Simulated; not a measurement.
InGaAs2 under changes of volume

One of the cells (26.717 Å³/atom); the others are scaled copies at fixed shape and fractional positions:

```
In As Ga
1.0
     2.11442    1.22076    6.90051
    -2.11442    1.22076    6.90051
     0.00000   -2.44152    6.90051
In As Ga
1 2 1
Direct
  0.62486 0.62486 0.62486
  0.49560 0.49560 0.49560
  0.00475 0.00475 0.00475
  0.12479 0.12479 0.12479
```

The cell comes from a database or a generator and needn't be the stable form of this composition.

```yaml
Program: an electronic-structure code
Functional: r2SCAN
Potentials_or_basis: built-in PAW
Cutoff: "500 eV (not typed: the program's choice for these potentials)"
k_mesh: 7 × 7 × 7
Occupations: fermi-dirac, width 0.05 eV
Spin: no spin polarisation
```

```csv
volume (Å³/atom),energy over the lowest point (meV/atom),pressure (GPa),largest force (eV/Å)
25.114,2.16,1.4,0.131
25.649,0.00,0.0,0.108
26.183,2.21,-1.3,0.087
26.717,8.29,-2.4,0.068
27.252,17.82,-3.3,0.054
27.786,?,?,?
28.320,45.83,-5.0,0.092
```

Task: What does the run at 27.786 Å³/atom give?

Result: Energy over the lowest point 30.45 meV/atom; pressure -4.2 GPa; largest force 0.074 eV/Å.

Worked out: A Birch-Murnaghan fit of order 3 (a polynomial in V^(-2/3)) to the other rows has its minimum at 25.63 Å³/atom with B0 = V·E''(V) = 63 GPa and B' = 4.5 at fixed shape and positions, which overstates the stiffness. It gives 30.45 meV/atom at 27.786 Å³/atom, against the run's 30.45, and -dE/dV = -4.2 GPa, against -4.2.

Energies are extrapolated to zero smearing.

Caveats: the PAW data sets come from PBE, with cores solved anew for the run's functional, which leaves a small shift of forces and pressure.

Time and hardware: 7 timed runs behind this (r2SCAN single point; inputs of 4 atoms) took 35 to 53 s of wall time each (median 43 s), on 2 threads of Intel Xeon at 2.5 GHz (Skylake/Cascade Lake). Launch command: `dft run input.yaml --threads 2 --pin off --max-ram 5632MiB --backend cpu --events-out ev --progress --plain --runs-dir out`. The hosts were shared, so the times are rough. The program was a development build.
